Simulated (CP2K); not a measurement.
The system is GaP.

```xyz
4
Lattice="3.8417 0.0000 0.0000 -1.9209 3.3270 0.0000 0.0000 0.0000 6.3329" Properties=species:S:1:pos:R:3 pbc="T T T"
Ga    0.0000    2.2180    0.0003
Ga    1.9209    1.1090    3.1668
P     0.0000    2.2180    2.3682
P     1.9209    1.1090    5.5346
```

Measurements of this composition are mostly on another form, of space group No. 216.

Base run:

- Program: CP2K 2026.2
- Functional: rev-vdW-DF2
- Potentials or basis: POTENTIAL_UZH Ga GTH-PBE-q13, P GTH-PBE-q5; TZVP-MOLOPT-PBE-GTH basis
- Density cutoff: 9184 eV
- k mesh: 8 × 8 × 4
- Occupations: fermi-dirac, width 0.05 eV
- Spin: no spin polarisation

Its results: band gap on the k mesh 1.30 eV, direct; pressure 2.3 GPa.

Q: The run is repeated on the same cell with these changes: functional from rev-vdW-DF2 to HLE16. What comes out?

A: Band gap on the k mesh 1.92 eV, direct; pressure -9.2 GPa.

Caveats: the potentials were made for another functional, which shifts forces and pressure; the basis of atomic orbitals isn't converged, which shifts pressures, moduli and gaps; the potentials were made for a functional far from this one (some runs).

A k mesh can miss the band edges.

Wall time of the runs with 4 atoms in the input: rev-vdW-DF2 single point, 89 s; HLE16 single point, 1.7 min. They ran on one thread of Arm Neoverse V2. Launch command: `OMP_NUM_THREADS=1 cp2k.psmp -i gap_scf.inp -o gap_scf.out`. The times give a sense of scale, and aren't a controlled comparison. The hosts were shared, so the times are rough.
